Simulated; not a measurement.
The system is Sn2Pt.

```
Pt Sn
1.0
     0.00000    3.21250    3.21250
     3.21250    0.00000    3.21250
     3.21250    3.21250    0.00000
Pt Sn
1 2
Cartesian
  0.0000 0.0000 0.0000
  4.8187 4.8187 4.8187
  1.6062 1.6062 1.6062
```

* Program: an electronic-structure code
* Task: relaxation of cell and atoms
* Functional: BLYP
* Potentials or basis: built-in PAW
* Cutoff: 420 eV (not typed: the program's choice for these potentials)
* k mesh: 7 × 7 × 7
* Occupations: fermi-dirac, width 0.05 eV
* Spin: no spin polarisation

At the start: volume 22.10 Å³/atom.

Where does the relaxation end?

It ends after 5 steps and the volume is 25.25 Å³/atom (+14.2 %); space group Fm-3m (No. 225, to 0.05 Å).

Step by step:
```tsv
step	energy change (eV)	largest force (eV/Å)	volume (Å³)
1	0.0000	0.0000	66.31
2	-0.3249	0.0000	76.48
3	-0.3264	0.0000	75.94
4	-0.3266	0.0000	75.75
5	-0.3299	0.0000	75.75
```

Final structure:
```
CELL_PARAMETERS angstrom
0.00000 3.35833 3.35833
3.35833 0.00000 3.35833
3.35833 3.35833 0.00000
ATOMIC_POSITIONS crystal
Pt 0.00000 0.00000 0.00000
Sn 0.75000 0.75000 0.75000
Sn 0.25000 0.25000 0.25000
```

Caveat: the plane-wave basis is chosen anew once the cell has moved, so the energies of steps on either side of that aren't comparable; the volume moved by +14 % from the deposited cell, more than functionals usually miss; the PAW data sets come from PBE, with cores solved anew for the run's functional, which leaves a small shift of forces and pressure.

Run time: a run of the BLYP cell relaxation behind this (3 atoms in its input) took 7.5 s on one thread of Intel Xeon at 2.3 GHz, with a peak memory of 0.4 GiB. Launch command: `dft run input.yaml --threads 1 --pin off --max-ram 3584MiB --backend cpu --events-out ev --progress --plain --runs-dir out`. The host was shared, so the time is rough. The program was a development build.
